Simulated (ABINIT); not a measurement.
FeClO:

```xyz
6
Lattice="3.3000 0.0000 0.0000 0.0000 3.7500 0.0000 0.0000 0.0000 7.6500" Properties=species:S:1:pos:R:3 pbc="T T T"
Fe    1.6500    0.0000    6.9080
Fe    0.0000    1.8750    0.7421
Cl    0.0000    0.0000    5.3167
Cl    1.6500    1.8750    2.3333
O     0.0000    0.0000    0.6350
O     1.6500    1.8750    7.0151
```

Base run:

```yaml
Program: ABINIT 10.8.3 (patched build)
Functional: PBEsol
Potentials_or_basis: PseudoDojo NC SR PBEsol v0.4.1 standard
Cutoff: 1116 eV
k_mesh: 6 × 5 × 3
Occupations: fermi-dirac, width 0.05 eV
Spin: collinear spin, ferromagnetic start
Starting_moments: "[3.0, 3.0, 0.0, 0.0, 0.0, 0.0] μB"
```

Its results: pressure 2.6 GPa; net moment 8.29 μB per cell; site moments Fe +3.42; Cl +0.21; O +0.35 μB; largest force 0.835 eV/Å.

Task: The run is repeated on the same cell with these changes: k mesh from 6 × 5 × 3 to 8 × 8 × 4, shifted. What comes out?

Result: Pressure 1.4 GPa; net moment 7.96 μB per cell; site moments Fe +3.32; Cl +0.19; O +0.31 μB; largest force 0.774 eV/Å.

Caveats: this functional lacks dispersion, which binds the layers, so the pressure and a relaxed spacing across them are unreliable; only a ferromagnetic start was run, and an antiferromagnetic order may lie lower in energy.

Of two timed runs behind this (inputs of 6 atoms), the shorter took 5.9 min of wall time and the longer 12 min, on 4 MPI ranks of Arm Neoverse V2. Of these: PBEsol single point, 5.9 min. The hosts were shared, so the times are rough.
